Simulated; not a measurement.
# SrC2 under changes of volume

One of the cells (19.089 Å³/atom); the others are scaled copies at fixed shape and fractional positions:

```
Sr C
1.0
    -2.05715    2.05715    3.38300
     2.05715   -2.05715    3.38300
     2.05715    2.05715   -3.38300
Sr C
1 2
Direct
  0.00000 0.00000 0.00000
  0.58800 0.58800 0.00000
  0.41200 0.41200 0.00000
```

```yaml
Program: an electronic-structure code
Functional: PBEsol
Potentials_or_basis: all-electron LAPW, scalar-relativistic
Cutoff: 687 eV (chosen from the basis error)
Basis_error_allowed: 0.002 eV/atom
k_mesh: 9 × 9 × 9
Occupations: fermi-dirac, width 0.05 eV
Spin: no spin polarisation
```

```tsv
volume (Å³/atom)	energy over the lowest point (meV/atom)	pressure (GPa)	gap on the mesh (eV)	largest force (eV/Å)
17.943	?	?	?	?
18.325	50.75	9.1	1.79	8.343
18.707	31.70	6.9	1.82	7.442
19.089	17.55	5.0	1.85	6.593
19.470	7.80	3.2	1.88	5.790
19.852	2.07	1.6	1.91	5.031
20.234	0.00	0.2	1.93	4.313
```

Task: What does the run at 17.943 Å³/atom give?

Result: Energy over the lowest point 75.06 meV/atom; pressure 11.4 GPa; gap on the mesh 1.75 eV; largest force 9.296 eV/Å.

Worked out: A Birch-Murnaghan fit of order 3 (a polynomial in V^(-2/3)) to the other rows has its minimum at 20.27 Å³/atom, just outside them, with B0 = V·E''(V) = 74 GPa and B' = 3.9 at fixed shape and positions, which overstates the stiffness. It gives 75.14 meV/atom at 17.943 Å³/atom, against the run's 75.06, and -dE/dV = 11.4 GPa, against 11.4. A straight line through the other rows of the gap, of slope 1.44 eV per unit of ln V, extrapolates to 1.76 eV, against the run's 1.75.

Energies are extrapolated to zero smearing.

Caveats: an odd mesh through Γ misses points on the zone boundary, where band edges often lie; forces of over 1 eV/Å show positions far from the minimum, so gaps and moduli don't describe the material at rest. Spin-orbit coupling on Sr is left out.

Cost: 7 timed runs behind this (PBEsol single point; inputs of 3 atoms) took 50 to 54 s of wall time each (median 52 s), on 2 threads of Arm Neoverse V1. Launch command: `dft run input.yaml --threads 2 --pin off --max-ram 6144MiB --backend cpu --events-out ev --progress --plain --runs-dir out`. The hosts were shared, so the times are rough. The program was a development build.
